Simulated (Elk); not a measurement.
## Where the states of CoSi2 lie

```
CELL_PARAMETERS angstrom
0.00000 2.65642 2.65642
2.65642 0.00000 2.65642
2.65642 2.65642 0.00000
ATOMIC_POSITIONS crystal
Co 0.00000 0.00000 0.00000
Si 0.75000 0.75000 0.75000
Si 0.25000 0.25000 0.25000
```

The cell is the one relaxed in the Materials Project (mp-2379), not relaxed further here; entries there can be hypothetical.

Spin polarisation is left out, and whether a magnetic state lies lower isn't shown here.

Level of theory: DFT, PBE, all-electron APW+lo, Dirac cores, scalar-relativistic bands in Elk 11.2.3 with local patches.

The runs use a Γ-centred 11×11×11 k mesh, Fermi–Dirac smearing of 0.0272 eV, R·Kmax = 8 on the mean sphere radius, lmax = 10, no spin polarisation; Elk's stock basis has no local orbital for empty d or f shells, so empty levels can lie too high; no run of a second program bears this one out, and levels, gaps and moments can depend on Elk's basis and start.

Problem. Which of the resolved shells contributes most within 0.3 eV of the Fermi level?

Solution. Co d, with 42 % of all states there; Si p follows with 13 %.

Problem. Where is the centre of the filled Co d states between -15 eV and the top of the filled states?

Solution. -2.32 eV from the Fermi level.

Problem. Tabulate the density of states.

Solution. States per eV and cell, averaged over 0.4 eV, from -5.9 to 3.9 eV, with energies (bin centres) from the Fermi level; empty bins are left out. The partial columns, the largest 3 alone, are parts inside the muffin-tin spheres by angular momentum, or the part between the spheres (interstitial), summed over atoms of an element.
```csv
E (eV),total,Co d,interstitial,Si p
-5.8,0.76,0.12,0.40,0.12
-5.4,0.88,0.15,0.46,0.15
-5.0,1.03,0.20,0.53,0.19
-4.7,1.36,0.32,0.66,0.25
-4.3,2.41,0.76,1.05,0.43
-3.9,2.87,1.08,1.14,0.49
-3.5,1.96,0.77,0.76,0.32
-3.1,1.82,0.84,0.62,0.24
-2.7,1.61,0.88,0.48,0.16
-2.3,2.42,1.64,0.53,0.15
-2.0,4.41,3.34,0.75,0.15
-1.6,4.02,3.10,0.65,0.11
-1.2,2.73,1.88,0.54,0.14
-0.8,2.53,1.47,0.64,0.22
-0.4,1.96,0.96,0.58,0.22
0.0,1.11,0.47,0.36,0.14
0.4,0.72,0.28,0.25,0.09
0.7,0.52,0.17,0.18,0.07
1.1,0.36,0.10,0.14,0.05
1.5,0.38,0.14,0.12,0.04
1.9,0.95,0.46,0.23,0.06
2.3,1.92,0.74,0.61,0.16
2.7,1.92,0.60,0.72,0.20
3.1,0.59,0.19,0.23,0.07
3.4,0.53,0.15,0.25,0.05
3.8,2.08,0.57,0.93,0.33
```

Timing: the Elk run behind this (3 atoms in its input) took 73 s (wall time) on one thread (processor not recorded).
